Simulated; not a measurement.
Something may be wrong with this calculation of TaSe2.

The input input.yaml:

```yaml
crystal:
  lattice:
    - [3.5098476785, 0.0, 0.0]
    - [-1.7549238393, 3.039617253, 0.0]
    - [0.0, 0.0, 6.59959885]
  atoms:
    - { symbol: Ta, position: [0.0, 0.0, 0.0] }
    - { symbol: Se, position: [0.3333333333, 0.6666666667, 0.24660727] }
    - { symbol: Se, position: [0.6666666667, 0.3333333333, 0.75339273] }
hamiltonian:
  xc: pbesol
  pseudopotentials: { kind: paw }
kpoints:
  mp_grid: { grid: [9, 9, 4] }
scf:
  occupations: { method: fermi_dirac, width: 0.1 }
  n_extra_bands: 7
  max_iter: 75
output:
  forces: true
  stress: true
  eigenvalues: true
  dos: { projected: false, de: 0.05, nscf_kmesh: { grid: [14, 14, 6] } }
basis:
  ecutwfc: "400 K"
```

Potentials or basis: built-in PAW.

Command:

```sh
$ dft run input.yaml --threads 2 --pin off --max-ram 5120MiB --backend cpu --events-out ev --progress --plain --runs-dir out
```

Output:

```text
Error: inconsistent input (scf.n_extra_bands, basis.ecutwfc, kpoints): n_bands = 30 exceeds the smallest per-k basis n_pw = 0 (k-point 1, counted from 0 among those solved) — raise basis.ecutwfc
```

Problem. What happened, and what is wrong with the input?

Solution. The program refused the input. The input holds a flaw that was put in on purpose: a cutoff in the wrong unit (basis.ecutwfc = 400 K).

Run time: the run behind this (3 atoms in its input) lasted 0.13 s of wall time on 2 threads of Arm Neoverse V2, with a peak memory of 0.089 GiB. The host was shared, so the time is rough. The program was a development build.
